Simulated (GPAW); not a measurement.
NbRu:

```
CELL_PARAMETERS angstrom
3.00000 0.00000 0.00000
0.00000 3.00000 0.00000
0.00000 0.00000 3.38000
ATOMIC_POSITIONS crystal
Ru 0.50000 0.50000 0.50000
Nb 0.00000 0.00000 0.00000
```

| Item | Value |
| --- | --- |
| Program | GPAW 26.7.0 |
| Task | relaxation of cell and atoms |
| Functional | PBEsol |
| Potentials or basis | PAW data sets generated in the run's folder for this functional |
| Cutoff | 600 eV |
| Basis | pw |
| k mesh | 8 × 8 × 7 |
| Occupations | fermi-dirac, width 0.05 eV |
| Spin | no spin polarisation |

At the start: pressure 3.3 GPa; volume 15.21 Å³/atom.

Problem. Where does the relaxation end?

Solution. Over 5 steps the energy falls by 2.2 meV/atom and the volume is 15.41 Å³/atom (+1.3 %); space group P4/mmm (No. 123, to 0.05 Å).

Step by step:
```
step  energy change (eV)  largest force (eV/Å)  pressure (GPa)  volume (Å³)
   1              0.0000                0.0000            3.33        30.42
   2             -0.0033                0.0000            1.54        30.63
   3             -0.0043                0.0000           -0.01        30.81
   4             -0.0044                0.0000           -0.04        30.82
   5             -0.0044                0.0000           -0.06        30.82
```

Final structure:
```
Ru Nb
1.0
     3.00908    0.00000    0.00000
     0.00000    3.00908    0.00000
     0.00000    0.00000    3.40349
Ru Nb
1 1
Cartesian
  1.5045 1.5045 1.7017
  0.0000 0.0000 0.0000
```

Caveat: the real-space grid changes only in steps as the cell moves.

The PBEsol cell relaxation behind this (2 atoms in its input) took 2.4 min of wall time on one thread of Arm Neoverse V1. The host was shared with other jobs.
